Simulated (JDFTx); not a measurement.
**InTe: equation of state with PBEsol**

InTe:

```xyz
2
Lattice="0.0000 3.0800 3.0800 3.0800 0.0000 3.0800 3.0800 3.0800 0.0000" Properties=species:S:1:pos:R:3 pbc="T T T"
Te    3.0800    3.0800    3.0800
In    0.0000    0.0000    0.0000
```

```json
{
  "Program": "JDFTx 1.7.0 (patched build)",
  "Task": "equation of state",
  "Functional": "PBEsol",
  "Potentials or basis": "PseudoDojo-SR-PBEsol-0.4.1-standard with smoothed tails",
  "Cutoff": "1088 eV",
  "Density cutoff": "8708 eV",
  "k mesh": "8 × 8 × 8",
  "Occupations": "fermi-dirac, width 0.05 eV",
  "Spin": "no spin polarisation",
  "Local potential set to -Z/r beyond": "6 bohr",
  "Bands": "21",
  "Density cutoff over wavefunction cutoff": "8",
  "Max SCF steps": "100",
  "SCF threshold on the energy": "1e-09 Ha",
  "Solver of the electrons": "scf"
}
```

```yaml
Equilibrium_volume: 29.35 Å³/atom
Bulk_modulus: 48 GPa
Pressure_derivative_of_the_bulk_modulus: 5.0
```

Energy against volume, from the lowest point:
```tsv
volume (Å³/atom)	energy (meV/atom)
27.465	20.68
28.049	9.39
28.634	2.67
29.218	0.00
29.802	0.90
30.387	4.98
30.971	11.90
```

The run has no spin-orbit coupling, so splittings on Te are missing. Zero-point motion and thermal expansion aren't in these numbers.
